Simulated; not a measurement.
# Nb2O5 (C2/m): further runs

The runs below take Nb2O5 through density of states, with PBE+U.

Everything below comes from runs of the program. Logs are shortened: lines on timing, memory, paths and dates and some standing lists are left out, and cuts for length are marked.

## Step 1: Starting point

The structure is monoclinic, space group C2/m (No. 12). The conventional cell has a = 13.007 Å, b = 3.859 Å, c = 4.019 Å, α = 90.00°, β = 90.84°, γ = 90.00°. Nb (site symmetry m) has 4 O at 1.80 to 2.01 Å as nearest neighbours. O (site symmetry m) has 3 Nb at 2.01 to 2.21 Å as nearest neighbours. Around O (site symmetry 2/m) lie 2 Nb at 1.92 Å. Around O (site symmetry m) lie 1 Nb at 1.80 Å.

The cell comes from a database or a generator and needn't be the stable form of this composition.

## Step 2: Density of states, PBE+U

The input, input.yaml:

```yaml
crystal:
  lattice:
    - [6.50374274, -1.9294121456, 0.0]
    - [6.50374274, 1.9294121456, 0.0]
    - [-0.0588419204, 0.0, 4.0181868313]
  atoms:
    - { symbol: Nb, position: [0.14652102, 0.14652102, 0.06806072] }
    - { symbol: Nb, position: [0.85347898, 0.85347898, 0.93193928] }
    - { symbol: O, position: [0.31489838, 0.31489838, 0.99456797] }
    - { symbol: O, position: [0.68510162, 0.68510162, 0.00543203] }
    - { symbol: O, position: [0.0, 0.0, 0.0] }
    - { symbol: O, position: [0.149038, 0.149038, 0.51562655] }
    - { symbol: O, position: [0.850962, 0.850962, 0.48437345] }
hamiltonian:
  xc: pbe
  pseudopotentials: { kind: paw }
  hubbard: { sites: [{ species: Nb, l: d, u_eff: 6.0 }] }
kpoints:
  mp_grid: { grid: [5, 5, 5] }
scf:
  occupations: { method: fermi_dirac, width: 0.05 }
  n_extra_bands: 17
output:
  forces: true
  stress: true
  eigenvalues: true
  dos: { projected: false, de: 0.05, nscf_kmesh: { grid: [8, 8, 8] } }
```

Potentials or basis: built-in PAW.

Command:

```
> dft run input.yaml --threads 4 --pin off --max-ram 11264MiB --backend cpu --events-out ev --progress --plain --runs-dir out
```

Output:

```text
Warning: RAYON_NUM_THREADS=4 ignored (pool sized by the plan → 4); use --threads N
Nb: projections on atomic orbitals take those of the free atom [Ar 3d10] 4s2 4p6 4d4 5s1, of charge +0.00 (hamiltonian.pseudopotentials.projection_atoms); the dataset's partial waves leave at most 4.9e-6 of an orbital's norm unspanned inside its sphere
O: projections on atomic orbitals take those of the free atom [He] 2s2 2p4, of charge +0.00 (hamiltonian.pseudopotentials.projection_atoms); the dataset's partial waves leave at most 1.9e-8 of an orbital's norm unspanned inside its sphere
scf.n_extra_bands = 17 over 28 filled bands (N_el = 56.0): the run solves 45 bands
Engine: dft, aarch64-unknown-linux-gnu
Pseudopotentials: kind: paw
Pseudopotential: Nb, paw, valence charge 13, recommended cutoff 420 eV (normal), Nb.paw
Pseudopotential: O, paw, valence charge 6, recommended cutoff 420 eV (normal), O.paw
Functional definition: PBE
  parameter kappa = 0.804
  parameter beta = 0.06672455060314922
  exchange = pbe_x(kappa = kappa, mu = beta*pi^2/3)
  correlation = pbe_c(beta = beta)
Crystal: 7 atoms, lattice volume = 100.844 Å³
Basis set: ecut = 420 eV, 1981 PW (Γ), exchange–correlation on 96×96×54 points (8 copies of the dense FFT grid, shifted against one another)
Bands: 45, of which v1, the nominal top of the filled ones, is band 28 counted from 1 (27 counted from 0)
Symmetry: 4 space group operations
Space group: C2/m (ITA 12), of the structure as read, at distance tolerance 4.7e-5 Å
k-points: 39 of 125
Non-local potential: Nb, projectors of the file, l = 0: 3, l = 1: 2, l = 2: 2, l = 3: 1
Non-local potential: O, projectors of the file, l = 0: 2, l = 1: 2, l = 2: 1
PAW form: soft (Blöchl's): semilocal exchange-correlation on the pseudo side does not see the compensation charge
PAW one-centre angular grid: Nb, 590 points (default); XC on 64 Gauss nodes
PAW one-centre angular grid: O, 110 points (default); XC on 64 Gauss nodes
Initial density: superposition of atomic densities (chi_scale 0.1, normalization cell, long waves of neutral atoms under a Hubbard term (reshape's long-wave potential 0.03 eV rms, cloud 2.30 Å wide))
Initial wavefunctions: pseudopotential atomic-orbital guess
Functional: x = pbe(κ = 0.804, μ = 0.2195149727645171), c = pbe(β = 0.06672455060314922)
SCF iter   1: F=—  HF=-11937.480205 eV  |F-HF|=—  |Δ(HF+E_count)|=         —  Δρ=1.08e-1  dr2=1.28e1  ethr=3.10e-3  ⟨swp⟩=6.0  Hψ=7466  notcnv=0  defer=82
preconditioner: auto → Resta (q_TF=auto, 2.474 Å⁻¹)  ε∞=3.3  [insulator: Δε(μ)=4.364 eV  Ē_g=15.420 eV  σ=0.050 eV  W_gap=1.00  n_scr=28 (ndim 8)  ℏωp=23.4 eV  f_vac=0.098  D(μ)=0.00/eV (n_scr^D=0)  ε∞_Penn≈3.3]
SCF iter   2: F=—  HF=-11935.666257 eV  |F-HF|=—  |Δ(HF+E_count)|=    1.81e0  Δρ=5.42e-2  dr2=1.24e0  ethr=3.10e-3  ⟨swp⟩=3.0  Hψ=3391  notcnv=0  defer=384
SCF iter   3: F=—  HF=-11935.580630 eV  |F-HF|=—  |Δ(HF+E_count)|=   8.56e-2  Δρ=2.39e-2  dr2=4.02e-1  ethr=2.21e-3  ⟨swp⟩=2.0  Hψ=2233  notcnv=0  defer=384
SCF iter   4: F=—  HF=-11935.645514 eV  |F-HF|=—  |Δ(HF+E_count)|=   6.49e-2  Δρ=1.55e-2  dr2=1.95e-1  ethr=7.18e-4  ⟨swp⟩=2.1  Hψ=2413  notcnv=0  defer=383
SCF iter   5: F=—  HF=-11935.628185 eV  |F-HF|=—  |Δ(HF+E_count)|=   1.73e-2  Δρ=3.54e-3  dr2=1.17e-2  ethr=3.48e-4  ⟨swp⟩=2.0  Hψ=2270  notcnv=0  defer=383
SCF iter   6: F=—  HF=-11935.631725 eV  |F-HF|=—  |Δ(HF+E_count)|=   3.54e-3  Δρ=1.03e-3  dr2=1.26e-3  ethr=2.09e-5  ⟨swp⟩=2.4  Hψ=2285  notcnv=0  defer=377
SCF iter   7: F=—  HF=-11935.632565 eV  |F-HF|=—  |Δ(HF+E_count)|=   8.40e-4  Δρ=7.31e-4  dr2=6.11e-4  ethr=2.24e-6  ⟨swp⟩=2.0  Hψ=2234  notcnv=0  defer=377
SCF iter   8: F=—  HF=-11935.632559 eV  |F-HF|=—  |Δ(HF+E_count)|=   5.99e-6  Δρ=2.18e-4  dr2=5.98e-5  ethr=1.09e-6  ⟨swp⟩=2.0  Hψ=2051  notcnv=0  defer=376
SCF iter   9: F=—  HF=-11935.632605 eV  |F-HF|=—  |Δ(HF+E_count)|=   4.61e-5  Δρ=6.53e-5  dr2=5.45e-6  ethr=1.07e-7  ⟨swp⟩=2.4  Hψ=2522  notcnv=0  defer=376
SCF iter  10: F=-11935.632607 eV  HF=-11935.632607 eV  |F-HF|=9.49e-8  |Δ(HF+E_count)|=   1.82e-6  Δρ=7.69e-6  dr2=5.98e-8  ethr=1.79e-10  ⟨swp⟩=11.2  Hψ=10399  notcnv=0
SCF 1 converged in 10 iterations: F = -11935.632607 eV  dr2 = 5.98e-8
NSCF: frozen V_eff on 150 k-points
SCF converged after 10 iterations
Free energy (F): -11935.632607 eV
Harris-Foulkes:  -11935.632607 eV  (|F-HF|=9.49e-8)
Internal energy: -11935.632607 eV  (E = F + TS)
E sigma→0 (E₀):  -11935.632607 eV
Fermi energy:    7.801278 eV
--- Per-component energies (eV) ---
  E_band       = -495.383944
  E_kinetic    = 1658.954360
  E_local      = -4763.876685  (includes V_loc(G=0)·N_el)
  E_nonlocal   = 465.935055
  E_hartree    = 1709.766547
  E_xc         = -718.692513
  E_vxc        = -894.281041  (∫ρ·V_xc dr)
  E_hubbard    = 12.034290  (on-site DFT+U / exact-exchange correction)
  E_vhub       = 7.059082  (the Hubbard potential's part of the band-sum identity)
  E_paw        = -6933.190918  (= ΣΔE_a)
  E_vpaw       = -388.721674  (= ΣTr[D̂ρ^β])
  E_aug_tail   = 0.012336  (compensation charges beyond the density's cutoff)
  E_ewald      = -3366.575079
  E_smearing   = -0.000000  (= −TS)
  E_closure    = -0.000000  (closes the sum)
  Σ components = -11935.632607   (vs F -11935.632607, Δ=0.00e0)
--- Forces (eV/Å), atoms counted from 1 ---
  atom   1  Nb    -0.09914604     0.00000000     0.05983725
  atom   2  Nb     0.09914604     0.00000000    -0.05983725
  atom   3  O     -0.09094623     0.00000000    -0.01135904
  atom   4  O      0.09094623     0.00000000     0.01135904
  atom   5  O      0.00000000     0.00000000     0.00000000
  atom   6  O     -0.02857927     0.00000000    -0.21185930
  atom   7  O      0.02857927     0.00000000     0.21185930
  max |Σ_I F_I| component: 0.00e0 eV/Å
--- Stress (GPa, compression-positive) ---
       -0.451592       0.000000       0.069463
        0.000000       1.938333       0.000000
        0.069465       0.000000      -2.115994
  P = ⅓ Tr σ = -0.2098 GPa (-2.098 kbar)
--- Band table (eV; the first three rows and the last of 39) ---
  k-point 0: bands = ["-49.5784", "-49.5531", "-25.8298", "-25.6352", "-25.6203", "-25.6061", "-25.5734", "-25.5590", "-11.4275", "-10.6704", "-10.0477", "-9.9128", "-9.8893", "1.8272", "1.9161", "2.0472", "3.6453", "3.8616", "4.1049", "4.2655", "4.5378", "4.5843", "4.8370", "5.0368", "5.2302", "5.3071", "5.4667", "5.5452", "9.3927", "9.5967", "9.8045", "10.9312", "11.2975", "11.5209", "12.0372", "12.5510", "12.5624", "13.2049", "13.4295", "16.7081", "16.9706", "19.2534", "20.9956", "21.2512", "21.3619"]
  k-point 1: bands = ["-49.5765", "-49.5542", "-25.8281", "-25.6534", "-25.6386", "-25.6338", "-25.5723", "-25.5597", "-11.3737", "-10.6591", "-10.0208", "-9.6892", "-9.6057", "1.8035", "1.9049", "2.0329", "2.8922", "3.2777", "3.6629", "3.8217", "4.2425", "4.3218", "4.7974", "4.9677", "4.9851", "5.1220", "5.1332", "5.6628", "9.8606", "10.1814", "10.3735", "11.1088", "11.4322", "12.0522", "12.0685", "12.8209", "13.2042", "13.8674", "14.5299", "16.9065", "17.2464", "18.2834", "20.8926", "21.3451", "21.6606"]
  k-point 2: bands = ["-49.5712", "-49.5550", "-25.8262", "-25.7091", "-25.6920", "-25.6317", "-25.5704", "-25.5591", "-11.3006", "-10.6460", "-10.0076", "-9.2335", "-9.0961", "1.4041", "1.6921", "1.9477", "2.0063", "2.1675", "2.6097", "3.6536", "4.1124", "4.1610", "4.4512", "4.6100", "4.6710", "5.1056", "5.1333", "6.1449", "10.4079", "11.1021", "11.2474", "11.6891", "11.8247", "12.1209", "12.8843", "13.0486", "13.2695", "15.0806", "16.0615", "16.5035", "17.8708", "18.5975", "19.8992", "20.3134", "21.6281"]
  k-point 38: bands = ["-49.5689", "-49.5582", "-25.7579", "-25.7254", "-25.6980", "-25.6819", "-25.6217", "-25.5904", "-10.9088", "-10.4705", "-10.1075", "-9.1937", "-9.1085", "1.2393", "1.2861", "1.6649", "1.7942", "2.7309", "2.8998", "3.0620", "3.8425", "3.9371", "4.0617", "4.4872", "4.6551", "5.6245", "5.7787", "6.2039", "10.1111", "10.7655", "11.0066", "11.2769", "11.3987", "11.8144", "12.2609", "14.3559", "14.8176", "15.3944", "15.9449", "16.8306", "17.3059", "19.0560", "20.2254", "20.3409", "20.5802"]
Occupation matrices written to <dir>
```

It took 8.9 s on 4 threads of Arm Neoverse V1, shared host; peak memory 0.81 GiB.

Results:

```yaml
Free_energy: -11935.6326 eV
Pressure: -0.2 GPa
Largest_force: 0.214 eV/Å
Band_gap_on_the_k_mesh: 2.94 eV, indirect (least direct gap 3.59 eV)
```

Forces in eV/Å, atoms in the order of the input:
```
Nb  -0.099  0.000  0.060
Nb   0.099  0.000 -0.060
O   -0.091  0.000 -0.011
O    0.091  0.000  0.011
O    0.000  0.000  0.000
O   -0.029  0.000 -0.212
O    0.029  0.000  0.212
```

States per cell in windows of 1 eV (zero at the valence-band top; states under -8 eV left out):
```tsv
from (eV)	total
-8.0	0.00
-7.0	0.00
-6.0	1.69
-5.0	4.86
-4.0	4.87
-3.0	6.41
-2.0	7.12
-1.0	5.00
0.0	0.06
1.0	0.00
2.0	0.00
3.0	3.20
4.0	5.48
5.0	4.17
6.0	2.31
7.0	2.84
```

Eigenvalues of the final occupation matrices:
| site | spin | trace | eigenvalues |
| --- | --- | --- | --- |
| site 1 | 1 | 1.42 | 0.20 0.27 0.28 0.31 0.35 |
| site 2 | 1 | 1.42 | 0.20 0.27 0.28 0.31 0.35 |

Caveat: odd divisions of the mesh miss points on the zone boundary, where band edges often lie, so the gap on the mesh can be too wide; the pressure holds a Pulay correction of +0.6 GPa for the finite cutoff.

## Step 3: Density of states, PBE+U

Changes to input.yaml since step 2:

```diff
@@ -16,3 +16,3 @@
   pseudopotentials: { kind: paw }
-  hubbard: { sites: [{ species: Nb, l: d, u_eff: 6.0 }] }
+  hubbard: { sites: [{ species: Nb, l: d, u_eff: 8.0 }] }
 kpoints:
@@ -27 +27,5 @@
   dos: { projected: false, de: 0.05, nscf_kmesh: { grid: [8, 8, 8] } }
+  write_density: true
+  write_potential: true
+  elf: true
+  volumetric_format: npy
```

Potentials or basis: built-in PAW.

Command:

```
> dft run input.yaml --threads 4 --pin off --max-ram 11264MiB --backend cpu --events-out ev --progress --plain --runs-dir out
```

Wall time 9.2 s (4 threads of Arm Neoverse V1, shared host); peak memory 0.86 GiB.

The run converged. Its results:

```yaml
Free_energy: -11931.6671 eV
Pressure: 0.6 GPa
Largest_force: 0.147 eV/Å
Band_gap_on_the_k_mesh: 3.22 eV, indirect (least direct gap 3.89 eV)
```

Forces in eV/Å, atoms in the order of the input:
```
Nb  -0.103  0.000 -0.065
Nb   0.103  0.000  0.065
O   -0.147  0.000  0.001
O    0.147  0.000 -0.001
O    0.000  0.000  0.000
O   -0.016  0.000 -0.073
O    0.016  0.000  0.073
```

Stress tensor (GPa, compression positive):
```
 0.16  0.00  0.08
 0.00  3.41  0.00
 0.08  0.00 -1.72
```

Levels at points of the mesh, in eV from the valence-band top:
| k point | band 24 | band 25 | band 26 | band 27 | band 28 | band 29 | band 30 | band 31 | band 32 | band 33 |
| --- | --- | --- | --- | --- | --- | --- | --- | --- | --- | --- |
| (0.00, 0.00, 0.00) | -1.22 | -1.09 | -0.94 | -0.82 | -0.77 | 3.38 | 3.54 | 3.70 | 4.78 | 5.15 |

States per cell in windows of 0.5 eV (zero at the valence-band top; states under -8 eV left out):
| from (eV) | total |
| --- | --- |
| -8.0 | 0.00 |
| -7.5 | 0.00 |
| -7.0 | 0.00 |
| -6.5 | 0.00 |
| -6.0 | 0.00 |
| -5.5 | 1.77 |
| -5.0 | 2.67 |
| -4.5 | 2.15 |
| -4.0 | 2.19 |
| -3.5 | 2.68 |
| -3.0 | 3.06 |
| -2.5 | 3.40 |
| -2.0 | 4.20 |
| -1.5 | 3.04 |
| -1.0 | 3.10 |
| -0.5 | 1.69 |
| 0.0 | 0.03 |
| 0.5 | 0.00 |
| 1.0 | 0.00 |
| 1.5 | 0.00 |
| 2.0 | 0.00 |
| 2.5 | 0.00 |
| 3.0 | 0.34 |
| 3.5 | 2.20 |
| 4.0 | 2.08 |
| 4.5 | 3.39 |
| 5.0 | 3.32 |
| 5.5 | 1.43 |
| 6.0 | 1.34 |
| 6.5 | 1.26 |
| 7.0 | 1.36 |
| 7.5 | 1.43 |

Eigenvalues of the final occupation matrices:
```tsv
site	spin	trace	eigenvalues
site 1	1	1.37	0.18 0.26 0.27 0.31 0.35
site 2	1	1.37	0.18 0.26 0.27 0.31 0.35
```

Caveat: odd divisions of the mesh miss points on the zone boundary, where band edges often lie, so the gap on the mesh can be too wide; the pressure holds a Pulay correction of +0.6 GPa for the finite cutoff.
